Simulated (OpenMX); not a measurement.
**MnPd: single point with PBE**

Crystal: MnPd.

```
Pd Mn
1.0
     2.87700    0.00000    0.00000
     0.00000    2.87700    0.00000
     0.00000    0.00000    3.58500
Pd Mn
1 1
Direct
  0.50000 0.50000 0.50000
  0.00000 0.00000 0.00000
```

* Program: OpenMX 3.8.5
* Task: single point
* Functional: PBE
* Potentials or basis: OpenMX 2013 PBE set, Pd7.0-s3p2d2, Mn6.0-s3p2d2, grid cutoff 400 Ry
* k mesh: 7 × 7 × 7
* Occupations: fermi-dirac, width 0.05 eV
* Spin: collinear spin, ferromagnetic start
* Starting moments: [0.0, 4.0] μB

- Pressure: 6.2 GPa
- Band gap on the k mesh: none (metal or under the smearing width)
- Net moment: 4.43 μB per cell
- Site moments: Pd +0.18; Mn +4.25 μB
- Mulliken charges: Pd -0.31; Mn +0.31 e

Levels at points of the mesh, in eV from the Fermi level:
Spin up:
| k point | band 16 | band 17 | band 18 | band 19 | band 20 | band 21 |
| --- | --- | --- | --- | --- | --- | --- |
| (0.00, 0.00, 0.00) | -0.98 | -0.71 | -0.71 | 3.81 | 10.77 | 10.85 |
Spin down:
```csv
k point,band 9,band 10,band 11,band 12,band 13,band 14,band 15,band 16,band 17,band 18
"(0.00, 0.00, 0.00)",-4.72,-4.58,-2.43,-2.43,-1.58,0.57,1.46,2.44,2.45,2.45
```

Run time: 2.5 min on 1 thread of Arm Neoverse V2, on a shared host, peak memory 0.73 GiB.

Caveat: Mulliken charges move with the basis; the basis of atomic orbitals isn't converged, which shifts pressures, moduli and gaps.
